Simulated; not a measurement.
Levels of theory for IrP2 (P2_1/c)

All numbers come from a PAW code. The values are computed, non-magnetic, and not measurements.

Structure: a 12-atom cell of IrP2 (P2_1/c) from a materials database, at its r2SCAN minimum. The symmetry is P2_1/c (No. 14, monoclinic); a = 5.770 Å, b = 5.806 Å, c = 5.870 Å, β = 111.3° in the conventional setting, 15.27 Å³ an atom. Around P lie 1 P at 2.22 Å and 3 Ir at 2.41–2.42 Å; around P lie 1 P at 2.22 Å and 3 Ir at 2.33–2.34 Å; around Ir lie 6 P at 2.33–2.42 Å.

```cif
data_structure
_symmetry_space_group_name_H-M 'P 1'
_symmetry_Int_Tables_number 1
_cell_length_a 5.7703
_cell_length_b 5.8058
_cell_length_c 5.8697
_cell_angle_alpha 90.000
_cell_angle_beta 111.317
_cell_angle_gamma 90.000
_cell_volume 183.19
loop_
_atom_site_label
_atom_site_type_symbol
_atom_site_fract_x
_atom_site_fract_y
_atom_site_fract_z
_atom_site_occupancy
P1 P 0.15782 0.88167 0.87021 1
P2 P 0.84218 0.38167 0.62979 1
P3 P 0.84218 0.11833 0.12979 1
P4 P 0.15782 0.61833 0.37021 1
P5 P 0.33460 0.37649 0.18814 1
P6 P 0.66540 0.87649 0.31186 1
P7 P 0.66540 0.62351 0.81186 1
P8 P 0.33460 0.12351 0.68814 1
Ir1 Ir 0.27215 0.49889 0.79158 1
Ir2 Ir 0.72785 0.99889 0.70842 1
Ir3 Ir 0.72785 0.50111 0.20842 1
Ir4 Ir 0.27215 0.00111 0.29158 1
```

On this one geometry the levels give:
```tsv
level	k mesh	gap (eV)	kind	edges	least direct gap (eV)
PBE	6×4×6	0.67	indirect	E → Γ	1.57
PBE+SOC	6×4×6	0.67	indirect	E → Γ	1.47
r2SCAN	6×4×6	0.75	indirect	E → Γ	1.73
HSE06	4×4×4	1.17	indirect	E → Γ	2.20
PBE0	4×4×4	1.82	indirect	E → Γ	2.87
```
PBE, PBE+SOC: smearing of 0.02 eV; the others have fixed occupations.
Wave cutoffs: 420 eV, 500 eV (r2SCAN).

The HSE06 gap is indirect, 1.17 eV (E to Γ), below the direct gap of 2.20 eV at D. Spin-orbit coupling changes the PBE gap by 0.00 eV, to 0.67 eV.

r2SCAN covers 16 % of the step from PBE to HSE06. Spin-orbit coupling moves the least or the direct gap by up to 0.10 eV, so it has to be included where a tenth of an eV counts. Among these functionals the gap stays indirect.

r2SCAN (ground state on 4×4×4): The clamped-ion dielectric constant comes out as a tensor with principal values 14.29, 15.19, 15.56. Born charges, averaged over directions: P +2.23 to +2.59, Ir -4.82 e. The program notes that the ground state's band table doesn't vouch for all the bands that the response reads.

Only the levels marked +SOC include spin-orbit coupling.

The meshes of the hybrids are coarse, so their gaps aren't converged to the digits shown.

Timing: 8 timed runs behind this (inputs of 12 atoms) needed 13 s to 2 min of wall time each (median 18 s), on one NVIDIA H100 GPU, with 2 threads of AMD EPYC 7R13 (Zen 3). Among them: r2SCAN single point, 13 s; PBE band structure, 14 s; r2SCAN relaxation, 17 s; PBE relaxation, 18 s; HSE06 single point, 1.7 min; PBE0 single point, 2 min. Each time covers all that its run computed. The hosts were shared, so the times are rough. The program was a development build.
